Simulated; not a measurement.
Runs of the program on FePbO3. It takes space group Pm-3m (No. 221, cubic). The conventional cell has a = 3.948 Å, b = 3.948 Å, c = 3.948 Å, α = 90.00°, β = 90.00°, γ = 90.00°. Pb (site symmetry m-3m) has 12 O at 2.79 Å as nearest neighbours. Fe (site symmetry m-3m) has 6 O at 1.97 Å as nearest neighbours. O (site symmetry 4/mmm) is surrounded by 2 Fe at 1.97 Å. Measurements of this composition are mostly on another form, of space group No. 63.

```csv
spin,fixed moment (μB),pressure (GPa),moment (μB)
"collinear, ferromagnetic start",0.8,(b),0.80
"collinear, ferromagnetic start",6.0,(a),6.00
"collinear, ferromagnetic start",1.5,-19.1,1.50
"collinear, ferromagnetic start",3.8,-13.0,3.80
"collinear, ferromagnetic start",2.2,-17.9,2.20
"collinear, program default start",0.0,-20.4,0.00
"collinear, ferromagnetic start",4.5,-9.3,4.50
"collinear, ferromagnetic start",3.0,-15.9,3.00
```

Alike in all rows: task single point; level PBEsol; potentials or basis built-in PAW; cell as given; k mesh 6 × 6 × 6; cutoff (eV) 420; smearing fermi-dirac 0.05 eV.

Task: Estimate the missing entries.

Result: (a) 2.6; (b) -20.1.

Caveats: the total moment is fixed, so each spin has its own Fermi level; the PAW data sets come from PBE, with cores solved anew for the run's functional, which leaves a small shift of forces and pressure; the thresholds are loose for stress; a cell with one magnetic atom can't hold antiferromagnetic order, which such compounds often take (some runs).

Run times: 8 timed runs behind this (PBEsol single point; inputs of 5 atoms) took 2.8 to 5.4 s of wall time each (median 4.2 s), on 2 threads of Arm Neoverse V2. Launch command: `dft run input.yaml --threads 2 --pin off --max-ram 5632MiB --backend cpu --events-out ev --progress --plain --runs-dir out`. The hosts were shared, so the times are rough. The program was a development build.
